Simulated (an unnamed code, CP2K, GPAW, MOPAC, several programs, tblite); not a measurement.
**Many methods on one cell: HBr (Cmc2_1)**

A 4-atom cell of HBr started from a crystallographic database with hydrogen sites as listed, relaxed with r2SCAN+rVV10 in the unnamed code, was computed with several methods. It is orthorhombic, Cmc2_1 (No. 36); conventional cell a = 6.113 Å, b = 5.226 Å, c = 5.383 Å, 21.49 Å³ an atom. H is surrounded by 1 Br at 1.45 Å; Br is surrounded by 1 H at 1.45 Å. The values are computed, spin-unpolarised, and not measurements.

```
CELL_PARAMETERS angstrom
3.05628 -2.61301 0.00000
3.05628 2.61301 0.00000
0.00000 0.00000 5.38278
ATOMIC_POSITIONS crystal
H 0.94010 0.05990 0.18434
H 0.05990 0.94010 0.68434
Br 0.74271 0.25729 0.99466
Br 0.25729 0.74271 0.49466
```

Gaps and times are for a single point on this cell; volume and bulk modulus come from each method's own relaxation or energy curve at fixed shape, which is too stiff where a cell has free coordinates or axes. Times are rough, from shared hosts (Arm Neoverse V1), and each method has its own mesh and cell size. A double dagger marks a value from a curve with shape and coordinates held. PM6 (MOPAC), PM7 (MOPAC), GFN1-xTB (tblite), GFN2-xTB (tblite) treat a cluster of cells at its zone centre, which samples few k points: where these miss a band edge, the gap comes out too large for that reason alone. Gaps from k meshes are read at a limited set of points (mesh, symmetry points, PBE's band edges), so each method's own least gap may be somewhat smaller. xTB and the PM methods were fitted mostly to molecules, and can miss a solid's gap by electronvolts. Minimal bases can be far off for gaps. PBE/DZVP lies far from plane-wave PBE here, an effect of basis or sampling. Curves at held shape can't give the bulk modulus of a layered or molecular crystal, so none is listed. GLLB-SC's gap includes the derivative discontinuity. d marks a direct gap, i an indirect one (no mark: not told apart), a dash a value that wasn't computed or didn't pass its checks.

| method | kind | gap (eV) | own volume (Å³/atom) | bulk modulus (GPa) | atoms computed | processor time |
| --- | --- | --- | --- | --- | --- | --- |
| light PBE (260 eV and a coarse mesh) | light plane-wave | 4.63 d | – | – | 4 | 0.84 s |
| GFN1-xTB (tblite) | tight binding | 5.19 | 20.61‡ | – | 64 | – |
| PBE/single zeta (GPAW) | small basis | 5.42 d | – | – | 4 | – |
| GFN2-xTB (tblite) | tight binding | 5.37 | – | – | 64 | – |
| PM7 (MOPAC) | semi-empirical | 12.33 | 21.95‡ | – | 64 | – |
| PBE/SZV (CP2K) | small basis | 7.89 i | – | – | 4 | – |
| PM6 (MOPAC) | semi-empirical | 11.67 | – | – | 64 | – |
| PBE | semilocal | 4.61 d | – | – | 4 | 8 s |
| PBE/DZVP (CP2K) | small basis | 5.93 d | 23.27‡ | – | 4 | – |
| GLLB-SC (GPAW) | model potential | 7.61 | – | – | 4 | – |
| r2SCAN | semilocal | 5.24 d | – | – | 4 | 18 s |

Against r2SCAN (5.24 eV) and with closed or daggered gaps left aside, the nearest gap at the points sampled is that of GFN1-xTB (tblite) (-0.05 eV) and the farthest that of PM7 (MOPAC) (+7.09 eV). r2SCAN is only a yardstick of convenience: semilocal gaps usually lie below measured ones, which GLLB-SC and hybrids aim to mend.

The runs are scalar-relativistic, without spin-orbit coupling.
